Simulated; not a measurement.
LiAl₃, space group Pm-3m: an equation of state with a fit, run with the Python package of the program (0.2.0).

Script `eos.py`:
```python
import logging
import sys
import warnings

import dft as az
import numpy as np
from pymatgen.analysis.eos import EOS

logging.basicConfig(stream=sys.stdout, format='[%(levelname)s] %(message)s')
log = logging.getLogger('lial3')
log.setLevel(logging.INFO)

VECTORS = np.array([
    [3.995837, 0.0, 0.0],
    [0.0, 3.995837, 0.0],
    [0.0, 0.0, 3.995837],
])
SITES = [
    ('Li', (0.0, 0.0, 0.0)),
    ('Al', (0.5, 0.5, 0.0)),
    ('Al', (0.5, 0.0, 0.5)),
    ('Al', (0.0, 0.5, 0.5)),
]


def build(cell):
    crystal = az.Crystal(lattice=az.Lattice.of(cell))
    for symbol, position in SITES:
        crystal = crystal.atom(symbol, position)
    return crystal


def main() -> None:
    warnings.simplefilter('ignore', az.DeckWarning)

    volumes, energies = [], []
    for scale in np.linspace(0.9, 1.1, 9):
        cell = VECTORS * scale ** (1 / 3)
        job = build(cell).calculation()
        job = job.occupations(az.OccupationsMethod.FERMI_DIRAC).pseudopotentials('paw')
        job = job.basis(500).kpoints(6, 6, 6)
        report = job.run().report
        volumes.append(abs(np.linalg.det(cell)) / len(SITES))
        energies.append(report['free_energy_ev'] / len(SITES))
        log.info(f'V = {volumes[-1]:8.4f} A^3/atom  F = {energies[-1]:.5f} eV/atom')

    for form in ['pourier_tarantola']:
        fit = EOS(eos_name=form).fit(volumes, energies)
        log.info(f'{form:18s} V0 {fit.v0:8.4f} A^3/atom  B0 {fit.b0_GPa:7.1f} GPa  B1 {fit.b1:5.2f}')


if __name__ == '__main__':
    main()
```

Its results, one of them left out:

| V (Å³/atom) | F less the lowest row shown (meV/atom) |
| --- | --- |
| 14.355 | ? |
| 14.754 | 34.78 |
| 15.153 | 18.23 |
| 15.551 | 7.37 |
| 15.950 | 1.49 |
| 16.349 | 0.00 |
| 16.748 | 2.35 |
| 17.146 | 8.04 |
| 17.545 | 16.63 |

What is the missing energy at 14.355 Å³ an atom?

A third-order Birch-Murnaghan fit, E = E0 + (9 V0 B0 / 16) [(t - 1)³ B' + (t - 1)² (6 - 4t)] with t = (V0/V)^(2/3), through the 8 rows shown gives V0 = 16.297 Å³, B0 = 63.8 GPa, B' = 4.43 and E0 = -0.02 meV. At V = 14.355 Å³, t = 1.08825, and the fit extrapolates to 57.91 meV. The run gave 57.79 meV, a miss of 0.12 meV.

Notes:
- The mesh is modest for a metal, so energies can be off by several to tens of meV an atom and pressures by half a GPa or more; differences at equal mesh fare better.
- No functional is typed, so the default, PBE, holds.
- This cell is a computed structure, which may not be the phase found in nature.
- Run time: 6.7 s on 1 thread of Intel(R) Xeon(R) Platinum 8488C (Sapphire Rapids), on a shared host, peak memory 0.48 GiB.
